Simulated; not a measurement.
**Migration of Ta in Si2W**

Method: DFT PBE, scalar-relativistic, plane waves, PAW. Run with 420 eV cutoff, 4×4×3 k-mesh, shifted by half a step, Gaussian smearing of 0.10 eV, no spin polarisation.

Host crystal, relaxed:

```
Si W
1.0
    -1.61450    1.61450    3.93341
     1.61450   -1.61450    3.93341
     1.61450    1.61450   -3.93341
Si W
2 1
Cartesian
  0.0000 0.0000 2.6320
  0.0000 0.0000 5.2348
  0.0000 0.0000 0.0000
```

In a supercell of 24 host sites, Ta trades places with a neighbouring W vacancy, moving 3.23 Å between the relaxed ends. Climbing-image nudged elastic band at fixed cell with images 0 (start) to 6 (end), the path measured over all atoms, converged to 0.05 eV/Å; the order of the saddle wasn't checked, and the small cell leaves errors of about a tenth of an eV.

Supercell rows in host cell vectors: -2 0 -2; 0 -2 -2; -1 -1 0. Ta was set at (0.000, 0.000, 0.000) of the host cell.

At the relaxed start Ta has 10 Si at 2.63 Å.

Spin-orbit coupling is left out, which matters for the bands and energies of heavy elements.

Q: How high is the barrier, and where does the atom pass?

A: 5.99 eV at image 3, where Ta has 4 Si at 2.42 Å, 4 Si at 2.97 Å.

Cost: 1 run of about 35 core-minutes, on Intel Xeon Processor @ 2.70GHz (shared hosts).